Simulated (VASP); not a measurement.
A run of VASP 6.6.1 is set up as follows.

POSCAR

```
LiBr
1.0
    0.0000000000      2.7506500000      2.7506500000
    2.7506500000      0.0000000000      2.7506500000
    2.7506500000      2.7506500000      0.0000000000
Br Li
1 1
Direct
    0.5000000000      0.5000000000      0.5000000000
    0.0000000000      0.0000000000      0.0000000000
```

INCAR.step1

```
SYSTEM = LiBr
PREC = Accurate
ENCUT = 450
EDIFF = 1E-8
ISMEAR = 0
SIGMA = 0.01
LREAL = .False.
LASPH = .True.
NELM = 60
ALGO = Normal
LWAVE = .True.
LCHARG = .False.
GGA = PE
```

Contents of INCAR.step2:

```
SYSTEM = LiBr
PREC = Accurate
ENCUT = 450
EDIFF = 1E-8
ISMEAR = 0
SIGMA = 0.01
LREAL = .False.
LASPH = .True.
NELM = 1
ALGO = Exact
LWAVE = .True.
LCHARG = .False.
GGA = PE
NBANDS = 261
LOPTICS = .True.
ISTART = 1
```

Contents of INCAR.step3:

```
SYSTEM = LiBr
PREC = Accurate
ENCUT = 450
EDIFF = 1E-8
ISMEAR = 0
SIGMA = 0.01
LREAL = .False.
LASPH = .True.
ALGO = EVGW0
LWAVE = .False.
LCHARG = .False.
GGA = PE
NELMGW = 1
NBANDS = 261
ENCUTGW = 150
NOMEGA = 64
PRECFOCK = Fast
ISTART = 1
NBANDSGW = 12
```

The input KPOINTS:

```
Automatic mesh
0
Gamma
  5 5 5
  0 0 0
```

Potentials or basis: VASP PAW PBE potentials, release 64 (Br_GW, Li_GW).

Command:

```sh
$ cat potpaw_PBE.64/Br_GW/POTCAR potpaw_PBE.64/Li_GW/POTCAR > POTCAR
$ cp INCAR.step1 INCAR
$ mpirun -np 1 vasp_std > vasp.out
$ cp INCAR.step2 INCAR
$ mpirun -np 1 vasp_std > vasp.out
$ cp INCAR.step3 INCAR
$ mpirun -np 1 vasp_std > vasp.out
```

Q: What does it give for the quasiparticle gap?

A: 7.21 eV.

Q: Predict the least direct quasiparticle gap.

A: 7.21 eV.

Q: Estimate the band gap on the k mesh, mean-field level.

A: 4.91 eV, direct.

Caveat: bands, screening cutoff and mesh are small and nothing is extrapolated, so the quasiparticle values aren't converged.

Timing: the VASP run behind this (2 atoms in its input) took 4.7 min on one MPI rank of AMD EPYC 9R45 (Zen 5). The host was shared with other jobs.
